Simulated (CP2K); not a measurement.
The system is Na2Te.

```xyz
3
Lattice="5.1718 0.0000 0.0000 2.5859 4.4789 0.0000 2.5859 1.4930 4.2227" Properties=species:S:1:pos:R:3 pbc="T T T"
Te    0.0000    0.0000    0.0000
Na    7.7577    4.4789    3.1671
Na    2.5859    1.4930    1.0557
```

| Property | Result |
| --- | --- |
| Program | CP2K 2026.2 |
| Task | single point |
| Functional | PBE |
| Potentials or basis | POTENTIAL_UZH Te GTH-PBE-q6, Na GTH-PBE-q9; TZVP-MOLOPT-PBE-GTH basis |
| Density cutoff | 18368 eV |
| k mesh | 6 × 6 × 6 |
| Occupations | fermi-dirac, width 0.05 eV |
| Spin | no spin polarisation |

On this cell: pressure 0.5 GPa; largest force zero by symmetry; band gap on the k mesh 1.99 eV, direct.

The same run follows on a disturbed copy (atoms moved at random, drawn with an rms of 0.05 Å):

```
Te Na
1.0
     5.17178    0.00000    0.00000
     2.58589    4.47889    0.00000
     2.58589    1.49296    4.22274
Te Na
1 2
Direct
  0.99207 0.00414 0.99864
  0.74401 0.74816 0.75165
  0.24793 0.23981 0.24762
```

Task: What changes?

Result: The energy moves by +1.5 meV/atom; pressure 0.5 GPa; largest force 0.101 eV/Å; band gap on the k mesh 1.97 eV, direct.

Forces on the atoms (eV/Å):
```
Te  -0.010 -0.100  0.006
Na  -0.044  0.024 -0.051
Na   0.019  0.095  0.018
```

Stress tensor (GPa, compression positive):
```
0.59 0.03 0.02
0.03 0.43 0.06
0.02 0.06 0.42
```

The forces don't sum to zero, so they hold noise of the program's grid.

Caveats: spin-orbit coupling is left out, which moves the levels of the heavy elements; the basis of atomic orbitals isn't converged, which shifts pressures, moduli and gaps.

Run times: of two timed runs behind this (PBE single point; inputs of 3 atoms), the shorter needed 53 s of wall time and the longer 55 s, on one thread of Arm Neoverse V2. Launch command: `OMP_NUM_THREADS=1 cp2k.psmp -i na2te_scf.inp -o na2te_scf.out`. The hosts were shared with other jobs.
